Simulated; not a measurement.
Sensitivity of the gradients in Li6Ti2O7 to the input

Cell: a computed structure from the Materials Project (it need not be an observed phase).

Space group C2 (No. 5); a = 9.9441, b = 5.8504, c = 5.1315 Å, β = 110.83°.

| site | Wyckoff | site symmetry | x | y | z |
| --- | --- | --- | --- | --- | --- |
| Li1 | 4c | 1 | 0.6369 | 0.7136 | 0.2753 |
| Li2 | 4c | 1 | 0.6350 | 0.2672 | 0.2700 |
| Li3 | 4c | 1 | 0.6307 | 0.9938 | 0.6862 |
| Ti | 4c | 1 | 0.1364 | 0.9916 | 0.7615 |
| O9 | 2a | 2 | 0.5000 | 0.4947 | 0.0000 |
| O10 | 2b | 2 | 0.5000 | 0.7188 | 0.5000 |
| O11 | 4c | 1 | 0.7474 | 0.9888 | 0.4491 |
| O12 | 4c | 1 | 0.7476 | 0.2337 | 0.9982 |
| O15 | 2b | 2 | 0.5000 | 0.2636 | 0.5000 |

One atom of each set is listed; the run and its k-mesh use a cell of 15 atoms with edges of 5.77, 5.77, 5.13 Å.

Reference run. Method: Kohn–Sham DFT, PBE, plane waves and PAW, scalar-relativistic, 420 eV cutoff, Γ-centred 5×5×5 k-points, Fermi–Dirac smearing 0.02 eV.

Problem. The input is changed as follows: `scf.occupations`: {method: fermi_dirac, width: 0.02} → {method: fermi_dirac, width: 1.0}; `scf.max_iter`: not typed → 75. What happens to V_zz (10²¹ V/m²) and η?

Solution. 

| site | V_zz reference | η reference | V_zz changed | η changed |
| --- | --- | --- | --- | --- |
| Li1 | -0.15 | 0.98 | 0.13 | 0.94 |
| Li2 | 0.16 | 0.74 | 0.14 | 0.63 |
| Li3 | 0.062 | 0.90 | 0.057 | 0.96 |
| Ti | -2.91 | 0.55 | -1.81 | 0.79 |
| O9 | 1.88 | 0.50 | 0.94 | 0.94 |
| O10 | -2.31 | 0.01 | -0.81 | 0.10 |
| O11 | -0.30 | 0.90 | 0.54 | 0.93 |
| O12 | -2.48 | 0.30 | -0.88 | 0.47 |
| O15 | -2.07 | 0.03 | -0.65 | 0.10 |

The largest change of V_zz along a kept axis is on O12, from -2.48 to -0.88. In per cent, |V_zz| changes by -38 on Ti, -68 to -50 on O (all sites that start above 0.5). Where |V_zz| stays above 0.1 and the axes keep their order, η moves most on O9, from 0.50 to 0.94. On O12 V_xx and V_yy change places (or their axes turn by over 50°), so the two values of η hide a larger change. On O11, Li1 the largest principal value lies along another axis in the second run, so the two V_zz can't be compared directly. At these positions the changed run has forces up to 1.7 eV/Å, so its atoms aren't at their own equilibrium. Its pressure is 7 GPa, against -1 GPa in the reference run. SCF iterations: 9 and 7. The changed input holds a smearing of electronvolts, so its numbers aren't properties of the crystal.

On the reference run: The largest force is 0.6 eV/Å, so the atoms aren't at the calculated equilibrium and relaxing them would move these values. With these PAW files V_zz is typically within 2 to 3 % of all-electron values, but misses above 10 % occur on Li.

Of two timed runs behind this (inputs of 15 atoms), the shorter took 58 s of wall time and the longer 68 s, on one thread of Arm Neoverse V1. Launch command: `dft run input.yaml --threads 1 --pin off --max-ram 2560MiB --backend cpu --events-out ev --progress --plain --runs-dir out`. The hosts were shared with other jobs. The program was a development build.
